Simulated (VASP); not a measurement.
Wanted: the native input for a VASP 6.6.1 run.

```yaml
Task: single point
Functional: PBEsol
Potentials_or_basis: VASP PAW PBE potentials, release 64 (Li_sv, H, F)
Cutoff: 520 eV
k_mesh: 9 × 9 × 9
Occupations: gaussian, width 0.05 eV
Spin: no spin polarisation
Dipole_correction: no
Further_INCAR_settings: ALGO = Fast; EDIFF = 1e-07; NBANDS = 17
```

The structure of LiHF2 lies in POSCAR:

```
LiHF2
1.0
    1.1394819331      0.8469633691      4.2566649550
   -1.7944852417      0.8469633691      4.4767124932
   -0.3275016543     -1.6939267382      4.3666887241
Li H F
1 1 2
Direct
    0.0000000000      0.0000000000      0.0000000000
    0.5000000000      0.5000000000      0.5000000000
    0.4133018800      0.4133018800      0.4133018800
    0.5866981200      0.5866981200      0.5866981200
```

The cell comes from a database or a generator and needn't be the stable form of this composition.

The cell isn't the ideal one: strain -0.1500 x Voigt [0, 0, 0, 0, 1, 0], atoms carried along.

These files were run (other wordings do the same):

INCAR

```
PREC = Accurate
ENCUT = 520
EDIFF = 1E-7
ISMEAR = 0
SIGMA = 0.05
LREAL = False
LASPH = True
NELM = 100
ALGO = Fast
ISIF = 2
LWAVE = False
LCHARG = False
GGA = PS
NBANDS = 17
```

KPOINTS

```
regular mesh
0
Gamma
  9 9 9
```

Potentials or basis: VASP PAW PBE potentials, release 64 (Li_sv, H, F).

Launch:

```bash
$ cat potpaw_PBE.64/Li_sv/POTCAR potpaw_PBE.64/H/POTCAR potpaw_PBE.64/F/POTCAR > POTCAR
$ mpirun -np 1 vasp_std > vasp.out
```

Results of the run:

The largest force is 0.348 eV/Å. The band gap on the k mesh is 8.14 eV, indirect (least direct gap 8.47 eV).

Caveat: the PAW data sets were made with another functional, which shifts forces and pressure a little; an odd mesh through Γ misses points on the zone boundary, where band edges often lie.

Run time: 3.7 min on 1 thread of Intel(R) Xeon(R) 6975P-C (Granite Rapids), with other jobs on the host, peak memory 0.33 GiB.
